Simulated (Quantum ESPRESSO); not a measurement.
Set up this calculation in Quantum ESPRESSO 7.5, as the native input.

```
Task                : band structure
Functional          : r2SCAN
Potentials or basis : SG15 PBE 1.2
Cutoff              : 952 eV
Density cutoff      : 3810 eV
k mesh              : 7 × 7 × 7
Occupations         : fermi-dirac, width 0.05 eV
Spin                : no spin polarisation
Symmetry            : off
Mixing beta         : 0.5
Most SCF iterations : 120
SCF threshold       : 1e-08 Ry
```

Crystal: BeSe.

```xyz
2
Lattice="0.0000 2.5350 2.5350 2.5350 0.0000 2.5350 2.5350 2.5350 0.0000" Properties=species:S:1:pos:R:3 pbc="T T T"
Se    3.8025    3.8025    3.8025
Be    0.0000    0.0000    0.0000
```

One way to write it, as run:

pw.in

```
&CONTROL
  calculation = 'scf'
  prefix = 'pwscf'
  outdir = './tmp'
  pseudo_dir = './pseudo'
  tprnfor = .true.
  tstress = .true.
  disk_io = 'low'
/
&SYSTEM
  ibrav = 0
  nat = 2
  ntyp = 2
  ecutwfc = 70
  nbnd = 10
  input_dft = 'r2scan'
  occupations = 'smearing'
  smearing = 'fd'
  degauss = 0.00367493
  nosym = .true.
/
&ELECTRONS
  conv_thr = 1d-08
  electron_maxstep = 120
  mixing_beta = 0.5
/
ATOMIC_SPECIES
Se    78.9710 Se_ONCV_PBE-1.2.upf
Be     9.0122 Be_ONCV_PBE-1.2.upf
CELL_PARAMETERS angstrom
   0.0000000000    2.5350000000    2.5350000000
   2.5350000000    0.0000000000    2.5350000000
   2.5350000000    2.5350000000    0.0000000000
ATOMIC_POSITIONS crystal
Se     0.7500000000    0.7500000000    0.7500000000
Be     0.0000000000    0.0000000000    0.0000000000
K_POINTS automatic
7 7 7 0 0 0
```

bands.in

```
&CONTROL
  calculation = 'bands'
  prefix = 'pwscf'
  outdir = './tmp'
  pseudo_dir = './pseudo'
  disk_io = 'low'
  verbosity = 'high'
/
&SYSTEM
  ibrav = 0
  nat = 2
  ntyp = 2
  ecutwfc = 70
  nbnd = 10
  input_dft = 'r2scan'
  occupations = 'smearing'
  smearing = 'fd'
  degauss = 0.00367493
  nosym = .true.
/
&ELECTRONS
  conv_thr = 1d-08
  electron_maxstep = 120
  mixing_beta = 0.5
  diago_full_acc = .true.
  startingwfc = 'random'
/
ATOMIC_SPECIES
Se    78.9710 Se_ONCV_PBE-1.2.upf
Be     9.0122 Be_ONCV_PBE-1.2.upf
CELL_PARAMETERS angstrom
   0.0000000000    2.5350000000    2.5350000000
   2.5350000000    0.0000000000    2.5350000000
   2.5350000000    2.5350000000    0.0000000000
ATOMIC_POSITIONS crystal
Se     0.7500000000    0.7500000000    0.7500000000
Be     0.0000000000    0.0000000000    0.0000000000
K_POINTS crystal
60
 0.0000000000  0.0000000000  0.0000000000 1
 0.0625000000  0.0000000000  0.0625000000 1
 0.1250000000  0.0000000000  0.1250000000 1
 0.1875000000  0.0000000000  0.1875000000 1
 0.2500000000  0.0000000000  0.2500000000 1
 0.3125000000  0.0000000000  0.3125000000 1
 0.3750000000  0.0000000000  0.3750000000 1
 0.4375000000  0.0000000000  0.4375000000 1
 0.5000000000  0.0000000000  0.5000000000 1
 0.5000000000  0.0625000000  0.5625000000 1
 0.5000000000  0.1250000000  0.6250000000 1
 0.5000000000  0.1875000000  0.6875000000 1
 0.5000000000  0.2500000000  0.7500000000 1
 0.4375000000  0.3125000000  0.7500000000 1
 0.3750000000  0.3750000000  0.7500000000 1
 0.3375000000  0.3375000000  0.6750000000 1
 0.3000000000  0.3000000000  0.6000000000 1
 0.2625000000  0.2625000000  0.5250000000 1
 0.2250000000  0.2250000000  0.4500000000 1
 0.1875000000  0.1875000000  0.3750000000 1
 0.1500000000  0.1500000000  0.3000000000 1
 0.1125000000  0.1125000000  0.2250000000 1
 0.0750000000  0.0750000000  0.1500000000 1
 0.0375000000  0.0375000000  0.0750000000 1
 0.0000000000  0.0000000000  0.0000000000 1
 0.0625000000  0.0625000000  0.0625000000 1
 0.1250000000  0.1250000000  0.1250000000 1
 0.1875000000  0.1875000000  0.1875000000 1
 0.2500000000  0.2500000000  0.2500000000 1
 0.3125000000  0.3125000000  0.3125000000 1
 0.3750000000  0.3750000000  0.3750000000 1
 0.4375000000  0.4375000000  0.4375000000 1
 0.5000000000  0.5000000000  0.5000000000 1
 0.5250000000  0.4500000000  0.5250000000 1
 0.5500000000  0.4000000000  0.5500000000 1
 0.5750000000  0.3500000000  0.5750000000 1
 0.6000000000  0.3000000000  0.6000000000 1
 0.6250000000  0.2500000000  0.6250000000 1
 0.5833333333  0.2500000000  0.6666666667 1
 0.5416666667  0.2500000000  0.7083333333 1
 0.5000000000  0.2500000000  0.7500000000 1
 0.5000000000  0.2857142857  0.7142857143 1
 0.5000000000  0.3214285714  0.6785714286 1
 0.5000000000  0.3571428571  0.6428571429 1
 0.5000000000  0.3928571429  0.6071428571 1
 0.5000000000  0.4285714286  0.5714285714 1
 0.5000000000  0.4642857143  0.5357142857 1
 0.5000000000  0.5000000000  0.5000000000 1
 0.4821428571  0.4821428571  0.5357142857 1
 0.4642857143  0.4642857143  0.5714285714 1
 0.4464285714  0.4464285714  0.6071428571 1
 0.4285714286  0.4285714286  0.6428571429 1
 0.4107142857  0.4107142857  0.6785714286 1
 0.3928571429  0.3928571429  0.7142857143 1
 0.3750000000  0.3750000000  0.7500000000 1
 0.6250000000  0.2500000000  0.6250000000 1
 0.5937500000  0.1875000000  0.5937500000 1
 0.5625000000  0.1250000000  0.5625000000 1
 0.5312500000  0.0625000000  0.5312500000 1
 0.5000000000  0.0000000000  0.5000000000 1
```

Potentials or basis: SG15 PBE 1.2.

Command:

```sh
$ OMP_NUM_THREADS=1 mpirun -n 2 pw.x -nk 2 -in pw.in > pw.out
$ OMP_NUM_THREADS=1 mpirun -n 2 pw.x -nk 2 -in bands.in > bands.out
```

It gave:

| Item | Value |
| --- | --- |
| Pressure | 5.2 GPa |
| Band gap on the k mesh | 3.04 eV, indirect (least direct gap 5.39 eV) |
| Band gap along the path | 2.90 eV, indirect (least direct gap 5.35 eV) |

Caveat: the potentials were made for another functional, which shifts forces and pressure; the mesh misses the band edges, which the band path finds closer together.

It took 41 s on 2 MPI ranks on AMD EPYC 9R45 96-Core Processor (Zen 5) (shared host), peak memory 0.2 GiB a rank.
